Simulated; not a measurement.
Rough cost of magnetic runs on GdGa (Cmcm), 2 threads of Arm Neoverse V1, on a shared host.

```xyz
4
Lattice="2.1272 -5.5381 0.0000 2.1272 5.5381 0.0000 0.0000 0.0000 4.1430" Properties=species:S:1:pos:R:3 pbc="T T T"
Gd    2.1272   -1.5957    3.1072
Gd    2.1272    1.5957    1.0357
Ga    2.1272   -4.7665    3.1072
Ga    2.1272    4.7665    1.0357
```

```
                   run  functional, mesh  k points solved  bands  iterations  wall time (s)  peak memory (GiB)
 LAPW: start Gd1↑ Gd2↓        PBE, 6×6×6               52     77          13            310                1.2
  PAW: start Gd1↑ Gd2↓        PBE, 6×6×6               52     46          12             53               0.63
LAPW: parallel moments        PBE, 6×6×6               52     77          13            150                1.2
 PAW: parallel moments        PBE, 6×6×6               52     46          11             27               0.66
```

**Question.** Roughly how much dearer is an iteration by LAPW than by PAW among the runs with the first row's mesh and spin treatment (collinear)?

**Answer.** About 5 times (medians of wall time over iterations; times from a shared host are rough).

Runs with the default search for lower states can spend part of their time in further cycles.

The program warned that a lower magnetic state may exist. Without U a semilocal functional puts the f levels too near the Fermi level, which can change moments and the order of magnetic states; site and cell moments are spin moments. Spin–orbit coupling is left out although heavy atoms are present. With open f shells a run can end in a state that isn't the lowest. The state reached may lie above the lowest one, so it isn't offered as the ground state.
